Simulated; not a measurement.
**BaO: single point with PBE**

The system is BaO.

```
Ba O
1.0
     4.36116    0.00000    0.00000
    -2.18058    3.77687    0.00000
     0.00000    0.00000    6.60558
Ba O
2 2
Direct
  0.33333 0.66667 0.98997
  0.66667 0.33333 0.48997
  0.33333 0.66667 0.38503
  0.66667 0.33333 0.88503
```

The cell comes from a database or a generator and needn't be the stable form of this composition.

```yaml
Program: an electronic-structure code
Task: single point
Functional: PBE
Potentials_or_basis: built-in PAW
Cutoff: "420 eV (not typed: the program's choice for these potentials)"
k_mesh: 7 × 7 × 4
Occupations: fermi-dirac, width 0.05 eV
Spin: no spin polarisation
```

```json
{
 "Pressure": "-1.5 GPa",
 "Largest force": "0.003 eV/Å",
 "Band gap on the k mesh": "2.15 eV, indirect (least direct gap 2.52 eV)"
}
```

Forces on the atoms (eV/Å):
```
Ba   0.000  0.000  0.003
Ba   0.000  0.000  0.003
O    0.000  0.000 -0.003
O    0.000  0.000 -0.003
```

Levels at points of the mesh, in eV from the valence-band top:
| k point | band 14 | band 15 | band 16 | band 17 | band 18 | band 19 |
| --- | --- | --- | --- | --- | --- | --- |
| (0.00, 0.00, 0.00) | -0.87 | -0.87 | -0.38 | 2.15 | 4.60 | 5.20 |
| (0.00, 0.00, -0.50) | -1.10 | -1.05 | -1.05 | 3.53 | 3.53 | 6.18 |

Run time: 3.2 s on 2 threads of INTEL(R) XEON(R) PLATINUM 8581C CPU @ 2.10GHz (Emerald Rapids), with other jobs on the host, peak memory 0.39 GiB.

Caveat: odd divisions of the mesh miss points on the zone boundary, where band edges often lie, so the gap on the mesh can be too wide; spin-orbit coupling is left out, which moves the levels of the heavy elements. A k mesh can miss the band edges.
